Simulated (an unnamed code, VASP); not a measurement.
**TiB: VASP beside the unnamed code**

```xyz
2
Lattice="0.0000 2.4798 2.4798 2.4798 0.0000 2.4798 2.4798 2.4798 0.0000" Properties=species:S:1:pos:R:3 pbc="T T T"
Ti    3.7198    3.7198    3.7198
B     0.0000    0.0000    0.0000
```

Alike in both runs: functional PBE; k mesh 20 × 20 × 20; occupations gaussian, width 0.1 eV; no spin polarisation.

The unnamed code relaxed the structure, and its values are those at the end. VASP's run is a single point on that final structure, the one shown.

|  | VASP | unnamed code |
| --- | --- | --- |
| version | VASP 6.6.1 | unnamed code |
| potentials or method | VASP PAW PBE potentials, release 64 (Ti_sv, B) | scalar-relativistic, plane waves, PAW |
| plane-wave cutoff (eV) | 520 | 420 |
| valence electrons in the cell | 15 | 15 |

VASP gave:

| Property | Result |
| --- | --- |
| gap on the k mesh at the Fermi level (eV) | none |
| pressure (GPa) | 0.1 |

Problem. What did the unnamed code give for the same quantities?

Solution. gap on the k mesh at the Fermi level (eV): none; pressure (GPa): 0.0.

A gap of «none» marks a metal or a gap that the smearing closes.

How long it took:

|  | VASP | unnamed code |
| --- | --- | --- |
| wall time | not given | 69 s |
| run on | 1 core | 1 thread |
| processor | AMD EPYC 9R45 (Zen 5) | Intel Xeon at 2.5 GHz (Skylake/Cascade Lake) |
| launch command | `mpirun -np 1 vasp_std > vasp.out` | `dft run input.yaml --threads 1 --pin off --max-ram 2560MiB --backend cpu --events-out ev --progress --plain --runs-dir out` |

Each run was timed once on a host shared with other jobs, which can slow it. The unnamed code's time covers its whole relaxation, of 2 steps. The unnamed code was a development build. These times show the scale of the cost.
